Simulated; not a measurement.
# MoP under changes of volume

One of the cells (14.353 Å³/atom); the others are scaled copies at fixed shape and fractional positions:

```
Mo P
1.0
     3.22300    0.00000    0.00000
    -1.61150    2.79120    0.00000
     0.00000    0.00000    3.19100
Mo P
1 1
Direct
  0.00000 0.00000 0.00000
  0.33333 0.66667 0.50000
```

* Program: an electronic-structure code
* Functional: r2SCAN-PBE
* Potentials or basis: all-electron LAPW, scalar-relativistic
* Cutoff: 233 eV (chosen from the basis error)
* Basis error allowed: 0.002 eV/atom
* k mesh: 10 × 10 × 8
* Occupations: gaussian, width 0.05 eV
* Spin: collinear spin, ferromagnetic start
* Starting moments: [1.0, 0.0] μB

```tsv
volume (Å³/atom)	energy over the lowest point (meV/atom)	pressure (GPa)
13.492	43.39	17.1
13.779	18.60	10.8
14.066	?	?
14.353	0.00	0.0
14.640	4.13	-4.5
14.927	16.02	-8.6
15.214	34.89	-12.3
```

Question: What does the run at 14.066 Å³/atom give?

Answer: Energy over the lowest point 4.49 meV/atom; pressure 5.1 GPa.

Worked out: A Birch-Murnaghan fit of order 3 (a polynomial in V^(-2/3)) to the other rows has its minimum at 14.35 Å³/atom with B0 = V·E''(V) = 241 GPa and B' = 4.3 at fixed shape and positions, which overstates the stiffness. It gives 4.50 meV/atom at 14.066 Å³/atom, against the run's 4.49, and -dE/dV = 5.1 GPa, against 5.1.

Energies are extrapolated to zero smearing.

Caveats: the starting moments weren't kept.

The runs don't all hold the same shells in valence.

Timing: 7 timed runs behind this (r2SCAN-PBE single point; inputs of 2 atoms) took 38 to 41 s of wall time each (median 40 s), on one thread of Intel Xeon 6975P-C (Granite Rapids). Launch command: `dft run input.yaml --threads 1 --pin off --max-ram 2560MiB --backend cpu --events-out ev --progress --plain --runs-dir out`. The hosts were shared, and the program was a development build.
